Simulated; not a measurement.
Crystal: CuO.

```
CELL_PARAMETERS angstrom
0.18960 -2.17229 -2.04314
-2.01972 0.10630 -1.95984
2.38320 2.28584 -4.38944
ATOMIC_POSITIONS crystal
Cu 0.45623 0.53069 0.48541
Cu 0.97428 0.98587 0.02436
O 0.80166 0.74472 0.73928
O 0.26782 0.23873 0.25095
```

The cell comes from a database or a generator and needn't be the stable form of this composition.

Base run:

```yaml
Program: an electronic-structure code
Functional: LDA
Potentials_or_basis: built-in PAW
Cutoff: "420 eV (not typed: the program's choice for these potentials)"
k_mesh: 10 × 10 × 5
Occupations: fermi-dirac, width 0.05 eV
Spin: no spin polarisation
Hubbard_terms: Cu d U = 4.5 eV
```

Its results: band gap on the k mesh none (metal or under the smearing width); pressure -16.1 GPa; largest force 1.427 eV/Å.

Question: After a change of settings the same cell gave: band gap on the k mesh none (metal or under the smearing width); pressure -15.5 GPa; largest force 1.426 eV/Å. Which change was it?
A. hubbard terms from Cu d U = 4.5 eV to Cu d U = 5.3 eV
B. functional from LDA to PBE; cutoff from 420 eV (not typed: the program's choice for these potentials) to 350 eV; hubbard terms from Cu d U = 4.5 eV to none; hubbard projectors from ortho-atomic (the default) to none
C. functional from LDA to PBE

Answer: A.

Caveats: the run has no spin polarisation; U without spin polarisation on a metal has little footing; the PAW data sets come from PBE, with cores solved anew for the run's functional, which leaves a small shift of forces and pressure; forces of over 1 eV/Å show positions far from the minimum, so gaps and moduli don't describe the material at rest.

Wall time of the runs with 4 atoms in the input: PBE single point (2 runs), 14 to 16 s each; PBE+U band structure, 34 s; LDA+U band structure (2 runs), 33 to 41 s each. They ran on 2 threads of Arm Neoverse V1 or Arm Neoverse V2. Launch command: `dft run input.yaml --threads 2 --pin off --max-ram 5632MiB --backend cpu --events-out ev --progress --plain --runs-dir out`. Each time covers all that its run computed. The hosts were shared, and the program was a development build.
